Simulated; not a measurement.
**Si7Ge: tests of the settings**

This session on Si7Ge sets out to sweep the functional, then see how the spin-orbit coupling moves the results.

Computed with an electronic-structure code (DFT PBE, scalar-relativistic, plane waves, PAW for the base; runs at other levels say so in their headings and inputs, unless a step's input says otherwise).

1 further run of the same task is left out (set aside as unsound or not needed).

### 1 Starting point

Symmetry: P-43m, No. 215, cubic system. The conventional cell has a = 5.465 Å, b = 5.465 Å, c = 5.465 Å, α = 90.00°, β = 90.00°, γ = 90.00°. Around Si (site symmetry 3m) lie 3 Si at 2.36 Å and 1 Ge at 2.39 Å. Si (site symmetry -42m) has 4 Si at 2.36 Å in its first shell of neighbours. Around Ge (site symmetry -43m) lie 4 Si at 2.39 Å.

As a file:

```xyz
8
Lattice="5.4654 0.0000 0.0000 0.0000 5.4654 0.0000 0.0000 0.0000 5.4654" Properties=species:S:1:pos:R:3 pbc="T T T"
Si    1.3806    1.3806    1.3806
Si    0.0000    2.7327    2.7327
Si    2.7327    2.7327    0.0000
Si    2.7327    0.0000    2.7327
Si    4.0848    1.3806    4.0848
Si    4.0848    4.0848    1.3806
Si    1.3806    4.0848    4.0848
Ge    0.0000    0.0000    0.0000
```

The structure comes from the Materials Project (structure only); it is used as listed.

### 2 The base input

The input, input.yaml:

```yaml
crystal:
  lattice:
    - [5.46539507, 0.0, 0.0]
    - [0.0, 5.46539507, 0.0]
    - [0.0, 0.0, 5.46539507]
  atoms:
    - { symbol: Si, position: [0.25261521, 0.25261521, 0.25261521] }
    - { symbol: Si, position: [0.0, 0.5, 0.5] }
    - { symbol: Si, position: [0.5, 0.5, 0.0] }
    - { symbol: Si, position: [0.5, 0.0, 0.5] }
    - { symbol: Si, position: [0.74738479, 0.25261521, 0.74738479] }
    - { symbol: Si, position: [0.74738479, 0.74738479, 0.25261521] }
    - { symbol: Si, position: [0.25261521, 0.74738479, 0.74738479] }
    - { symbol: Ge, position: [0.0, 0.0, 0.0] }
basis:
  ecutwfc: 420
kpoints:
  mp_grid: { grid: [8, 8, 8] }
hamiltonian:
  xc: pbe
scf:
  occupations: { method: gaussian, width: 0.02 }
output:
  forces: true
  stress: true
  eigenvalues: true
  populations: true
```

Its results, from an earlier run: -1093.1970 eV/atom at zero smearing, pressure 1.73 GPa, largest force 0.048 eV/Å, gap on the mesh 0.40 eV, in 6 SCF cycles and 20 s.

### 3 Functional set to LDA

Edit input.yaml of step 2 so:

```diff
@@ -19,3 +19,3 @@
 hamiltonian:
-  xc: pbe
+  xc: lda
 scf:
@@ -26,2 +26 @@
   eigenvalues: true
-  populations: true
```

On the command line:

```sh
$ dft run input.yaml --threads 2 --pin off --max-ram 5120MiB --backend cpu --events-out ev --progress --plain --runs-dir out
```

Output, cut to the lines that bear on the results:

```text
Warning: RAYON_NUM_THREADS=2 ignored (pool sized by the plan → 2); use --threads N
[...]
Pseudopotentials: kind: paw
Pseudopotential: Si, paw, valence charge 4, recommended cutoff 420 eV (normal), Si.paw
Pseudopotential: Ge, paw, valence charge 14, recommended cutoff 420 eV (normal), Ge.paw
Functional definition: SPW92
[...]
Crystal: 8 atoms, lattice volume = 163.254 Å³
Basis set: ecut = 420 eV, 3191 PW (Γ)
Bands: 29, of which v1, the nominal top of the filled ones, is band 21 counted from 1 (20 counted from 0)
Symmetry: 24 space group operations
Space group: P-43m (ITA 215), of the structure as read, at distance tolerance 5.5e-5 Å
k-points: 35 of 512 (time reversal used)
[...]
SCF iter   1: F=—  HF=-8476.214245 eV  |F-HF|=—  |Δ(HF+E_count)|=         —  Δρ=4.49e-3  dr2=2.37e-2  ethr=1.77e-3  ⟨swp⟩=7.6  Hψ=5300  notcnv=0  defer=2
[...]
SCF iter   7: F=-8476.208101 eV  HF=-8476.208101 eV  |F-HF|=8.67e-9  |Δ(HF+E_count)|=   1.38e-7  Δρ=2.70e-6  dr2=8.91e-9  ethr=2.38e-10  ⟨swp⟩=8.9  Hψ=4134  notcnv=0
[...]
SCF converged after 7 iterations
Free energy (F): -8476.208101 eV
[...]
E sigma→0 (E₀):  -8476.208101 eV
Fermi energy:    6.460961 eV
[...]
--- Forces (eV/Å), atoms counted from 1 ---
  atom   1  Si    -0.01690994    -0.01690994    -0.01690994
  atom   2  Si    -0.00000000    -0.00000000    -0.00000000
  atom   3  Si    -0.00000000     0.00000000    -0.00000000
  atom   4  Si    -0.00000000     0.00000000     0.00000000
  atom   5  Si     0.01690994    -0.01690994     0.01690994
  atom   6  Si     0.01690994     0.01690994    -0.01690994
  atom   7  Si    -0.01690994     0.01690994     0.01690994
  atom   8  Ge    -0.00000000     0.00000000     0.00000000
[...]
--- Stress (GPa, compression-positive) ---
       -1.986147       0.000000       0.000000
       -0.000000      -1.986147      -0.000000
       -0.000000       0.000000      -1.986147
  P = ⅓ Tr σ = -1.9861 GPa (-19.861 kbar)
--- Band table (eV; the first three rows and the last of 35) ---
  k-point 0: bands = ["-17.9482", "-17.9482", "-17.9482", "-17.9229", "-17.9229", "-5.7457", "-2.1403", "-1.5399", "-1.5399", "-1.5163", "-1.5163", "-1.5163", "3.4273", "3.4273", "3.4273", "3.4702", "3.4702", "3.4702", "6.3150", "6.3150", "6.3150", "6.6054", "6.9984", "6.9984", "6.9984", [...]
[...]
```

It took 17 s on 2 threads of Intel Xeon at 2.50GHz (Skylake/Cascade Lake), shared host; peak memory 0.45 GiB.

Result: -1059.5260 eV/atom at zero smearing, pressure -1.99 GPa, largest force 0.029 eV/Å and a gap of 0.29 eV on the mesh.

### 4 Functional set to PBEsol

Edit input.yaml of step 3 so:

```diff
@@ -19,3 +19,3 @@
 hamiltonian:
-  xc: lda
+  xc: pbesol
 scf:
```

On the command line:

```sh
$ dft run input.yaml --threads 2 --pin off --max-ram 5120MiB --backend cpu --events-out ev --progress --plain --runs-dir out
```

Output, cut to the lines that bear on the results:

```text
Warning: RAYON_NUM_THREADS=2 ignored (pool sized by the plan → 2); use --threads N
[...]
[... 3 set-up lines as earlier in the session ...]
Functional definition: PBEsol
[...]
Crystal: 8 atoms, lattice volume = 163.254 Å³
Basis set: ecut = 420 eV, 3191 PW (Γ), exchange–correlation on 80×80×80 points (8 copies of the dense FFT grid, shifted against one another)
Bands: 29, of which v1, the nominal top of the filled ones, is band 21 counted from 1 (20 counted from 0)
[... 2 set-up lines as earlier in the session ...]
k-points: 35 of 512 (time reversal used)
[...]
SCF converged after 7 iterations
Free energy (F): -8603.905782 eV
[...]
E sigma→0 (E₀):  -8603.905782 eV
Fermi energy:    6.595751 eV
[...]
--- Forces (eV/Å), atoms counted from 1 ---
  atom   1  Si    -0.00173082    -0.00173082    -0.00173082
  atom   2  Si    -0.00000000    -0.00000000     0.00000000
  atom   3  Si    -0.00000000     0.00000000    -0.00000000
  atom   4  Si    -0.00000000     0.00000000    -0.00000000
  atom   5  Si     0.00173082    -0.00173082     0.00173082
  atom   6  Si     0.00173082     0.00173082    -0.00173082
  atom   7  Si    -0.00173082     0.00173082     0.00173082
  atom   8  Ge    -0.00000000     0.00000000     0.00000000
[...]
--- Stress (GPa, compression-positive) ---
       -0.307666      -0.000000      -0.000000
       -0.000000      -0.307666      -0.000000
       -0.000000      -0.000000      -0.307666
  P = ⅓ Tr σ = -0.3077 GPa (-3.077 kbar)
--- Band table (eV; the first three rows and the last of 35) ---
[... band rows left out ...]
[...]
```

It took 17 s on 2 threads of Intel Xeon at 2.50GHz (Skylake/Cascade Lake), shared host; peak memory 0.46 GiB.

This run gives -1075.4882 eV/atom at zero smearing, pressure -0.31 GPa, largest force 0.003 eV/Å and a gap of 0.28 eV on the mesh.

### 5 Functional: r2SCAN

Edit input.yaml of step 4 so:

```diff
@@ -15,3 +15,3 @@
 basis:
-  ecutwfc: 420
+  ecutwfc: 500
 kpoints:
@@ -19,3 +19,3 @@
 hamiltonian:
-  xc: pbesol
+  xc: r2scan
 scf:
@@ -26 +26,5 @@
   eigenvalues: true
+  write_density: true
+  write_potential: true
+  elf: true
+  volumetric_format: npy
```

On the command line:

```sh
$ dft run input.yaml --threads 2 --pin off --max-ram 5120MiB --backend cpu --events-out ev --progress --plain --runs-dir out
```

Output, cut to the lines that bear on the results:

```text
Warning: RAYON_NUM_THREADS=2 ignored (pool sized by the plan → 2); use --threads N
[...]
[... 1 set-up line as earlier in the session ...]
Pseudopotential: Si, paw, valence charge 4, recommended cutoff 500 eV (meta_gga), Si.paw
Pseudopotential: Ge, paw, valence charge 14, recommended cutoff 500 eV (meta_gga), Ge.paw
Functional definition: r2SCAN
[...]
Crystal: 8 atoms, lattice volume = 163.254 Å³
Basis set: ecut = 500 eV, 4139 PW (Γ), exchange–correlation on 160×160×160 points (64 copies of the dense FFT grid, shifted against one another)
Bands: 29, of which v1, the nominal top of the filled ones, is band 21 counted from 1 (20 counted from 0)
[... 2 set-up lines as earlier in the session ...]
k-points: 35 of 512 (time reversal used)
[...]
SCF converged after 6 iterations
Free energy (F): -8776.340780 eV
[...]
E sigma→0 (E₀):  -8776.340780 eV
Fermi energy:    6.713428 eV
[...]
--- Forces (eV/Å), atoms counted from 1 ---
  atom   1  Si    -0.01626371    -0.01626371    -0.01626371
  atom   2  Si    -0.00000000     0.00000000     0.00000000
  atom   3  Si    -0.00000000     0.00000000    -0.00000000
  atom   4  Si    -0.00000000     0.00000000     0.00000000
  atom   5  Si     0.01626371    -0.01626371     0.01626371
  atom   6  Si     0.01626371     0.01626371    -0.01626371
  atom   7  Si    -0.01626371     0.01626371     0.01626371
  atom   8  Ge    -0.00000000    -0.00000000     0.00000000
[...]
--- Stress (GPa, compression-positive) ---
        0.161878       0.000000       0.000000
        0.000000       0.161878      -0.000000
        0.000000      -0.000000       0.161878
  P = ⅓ Tr σ = 0.1619 GPa (1.619 kbar)
--- Band table (eV; the first three rows and the last of 35) ---
[... band rows left out ...]
[...]
```

Run time: 26 s. Hardware: 2 threads of Intel Xeon at 2.50GHz (Skylake/Cascade Lake), shared host; peak memory 0.69 GiB.

Density in a lattice plane of the grid's cell (edges 5.47 and 5.47 Å, at 0.000 of the third edge), which holds Si and Ge.

Ten even steps from '0' (0.01 e/Å³) to '9' (56.75 e/Å³):
```
420000000000000000000002
000000000000000000000000
000000000000000000000000
000000000000000000000000
000000000000000000000000
000000000000000000000000
000000000000000000000000
000000000000000000000000
000000000000000000000000
000000000000000000000000
000000000000000000000000
000000000000000000000000
000000000000000000000000
000000000000000000000000
000000000000000000000000
000000000000000000000000
000000000000000000000000
000000000000000000000000
420000000000000000000002
951000000000000000000015
```
Columns run along the first of these edges and rows up along the second, over one cell in 24 and 20 even steps from the bottom left corner. Atoms in the plane (fractional): Si at (0.50, 0.50), Ge at (0.00, 0.00).

ELF in the same plane.

Ten even steps from '0' (0.01) to '9' (0.80):
```
001356531000000013565310
123567642100000124676532
445677643211111234677654
556777554433333445577765
556665566666566666556665
333345678988788987654333
111234689998789998643211
000124689975457998642100
000013688743334788631000
000013577534743577531000
000013688743334788631000
000124689975457998642100
111234689998789998643211
333345678988788987654333
556665566666566666556665
556777554433333445577765
445677643211111234677654
123567642100000124676532
001356531000000013565310
300345531000000013554300
```
Columns run along the first of these edges and rows up along the second, over one cell in 24 and 20 even steps from the bottom left corner. Atoms in the plane (fractional): Si at (0.50, 0.50), Ge at (0.00, 0.00).

Both are smooth fields of the valence electrons: close to the nuclei they are not physical.

Outside the cores ELF peaks at 0.95 on the Si–Si line, 1.0 Å from Si; 0.93 on the Si–Ge line, 1.0 Å from Si.

This run gives -1097.0426 eV/atom at zero smearing, pressure 0.16 GPa, largest force 0.028 eV/Å and a gap of 0.58 eV on the mesh.

### 6 What the functional changes

The atoms stay where they are; pressure is positive in compression.

| functional | mesh | cutoff (eV) | gap on the mesh (eV) | pressure (GPa) | largest force (eV/Å) | CPU time | time against the first |
| --- | --- | --- | --- | --- | --- | --- | --- |
| PBE | 8×8×8 | 420 | 0.40 | 1.7 | 0.048 | 38 s | 1 |
| LDA | 8×8×8 | 420 | 0.29 | -2.0 | 0.029 | 33 s | 0.87 |
| PBEsol | 8×8×8 | 420 | 0.28 | -0.3 | 0.003 | 32 s | 0.84 |
| r2SCAN | 8×8×8 | 500 | 0.58 | 0.2 | 0.028 | 51 s | 1.3 |

Times: CPU seconds on a shared machine, a rough guide.

### 7 Spin-orbit coupling set to on

Edit input.yaml of step 5 so:

```diff
@@ -15,3 +15,3 @@
 basis:
-  ecutwfc: 500
+  ecutwfc: 420
 kpoints:
@@ -19,3 +19,3 @@
 hamiltonian:
-  xc: r2scan
+  xc: pbe
 scf:
@@ -26,5 +26,5 @@
   eigenvalues: true
-  write_density: true
-  write_potential: true
-  elf: true
-  volumetric_format: npy
+  populations: true
+magnetization:
+  noncollinear: true
+  spin_orbit: true
```

On the command line:

```sh
$ dft run input.yaml --threads 2 --pin off --max-ram 5120MiB --backend cpu --events-out ev --progress --plain --runs-dir out
```

Output, cut to the lines that bear on the results:

```text
Warning: RAYON_NUM_THREADS=2 ignored (pool sized by the plan → 2); use --threads N
[...]
Pseudopotentials: kind: paw_fr
Pseudopotential: Si, paw_fr, valence charge 4, recommended cutoff 420 eV (normal), Si.paw#standard-fr
Pseudopotential: Ge, paw_fr, valence charge 14, recommended cutoff 420 eV (normal), Ge.paw#standard-fr
Functional definition: PBE
[...]
non-collinear run that drives no moment, with spin-orbit: no starting moment large enough to seed its density (crystal.atoms[].spin), no starting occupations that ask for one, no magnetisation constraint and no magnetic field, so the semilocal B_xc is pinned to zero
Crystal: 8 atoms, lattice volume = 163.254 Å³
Basis set: ecut = 420 eV, 3191 PW (Γ), exchange–correlation on 80×80×80 points (8 copies of the dense FFT grid, shifted against one another)
Bands: 58, of which v1, the nominal top of the filled ones, is band 42 counted from 1 (41 counted from 0)
[...]
  atom   1  Si     0.02733320     0.02733320     0.02733320
  atom   2  Si    -0.00000000     0.00000000     0.00000000
  atom   3  Si    -0.00000000    -0.00000000     0.00000000
  atom   4  Si    -0.00000000    -0.00000000    -0.00000000
  atom   5  Si    -0.02733320     0.02733320    -0.02733320
  atom   6  Si    -0.02733320    -0.02733320     0.02733320
  atom   7  Si     0.02733320    -0.02733320    -0.02733320
  atom   8  Ge    -0.00000000     0.00000000    -0.00000000
[...]
--- Stress (GPa, compression-positive) ---
        1.722274      -0.000000       0.000000
        0.000000       1.722274      -0.000000
        0.000000      -0.000000       1.722274
  P = ⅓ Tr σ = 1.7223 GPa (17.223 kbar)
--- Band table (eV; the first three rows and the last of 35) ---
[...]
--- Löwdin populations: 8 sites ---
  site symbol       q [e]
     0     Si      3.9448
     1     Si      3.9641
     2     Si      3.9641
     3     Si      3.9641
     4     Si      3.9448
     5     Si      3.9448
     6     Si      3.9448
     7     Ge     14.0473
  spilling = 0.006696 (of n_electrons = 42.000000)
```

Run time: 1.9 min. Hardware: 2 threads of Intel Xeon at 2.50GHz (Skylake/Cascade Lake), shared host; peak memory 1.1 GiB.

This run gives -1093.2114 eV/atom at zero smearing, pressure 1.72 GPa, largest force 0.047 eV/Å and a gap of 0.37 eV on the mesh.

### 8 Summary: the spin-orbit coupling

The atoms stay where they are; pressure is positive in compression.

| spin-orbit coupling | gap on the mesh (eV) | pressure (GPa) | largest force (eV/Å) | CPU time | time against the first |
| --- | --- | --- | --- | --- | --- |
| off | 0.40 | 1.7 | 0.048 | 38 s | 1 |
| on | 0.37 | 1.7 | 0.047 | 3.7 min | 5.8 |

Times: CPU seconds on a shared machine, a rough guide.

### 9 Outcome

| quantity | value |
| --- | --- |
| gap on the mesh (eV) by functional | PBE: 0.40; LDA: 0.29; PBEsol: 0.28; r2SCAN: 0.58 |
| gap on the mesh (eV) by spin-orbit coupling | off: 0.40; on: 0.37 |

The gap on the mesh runs from 0.28 eV (PBEsol) to 0.58 eV (r2SCAN). At this one cell the pressure rises in the order LDA, PBEsol, r2SCAN, PBE: the lower it is, the smaller the cell that the functional prefers. The gap on the mesh runs from 0.37 eV (on) to 0.40 eV (off). The pressure shifts by -0.0 GPa, and the run costs 5.8 times the time. Totals with and without spin-orbit coupling count from different zeros, so their difference is no spin-orbit energy.
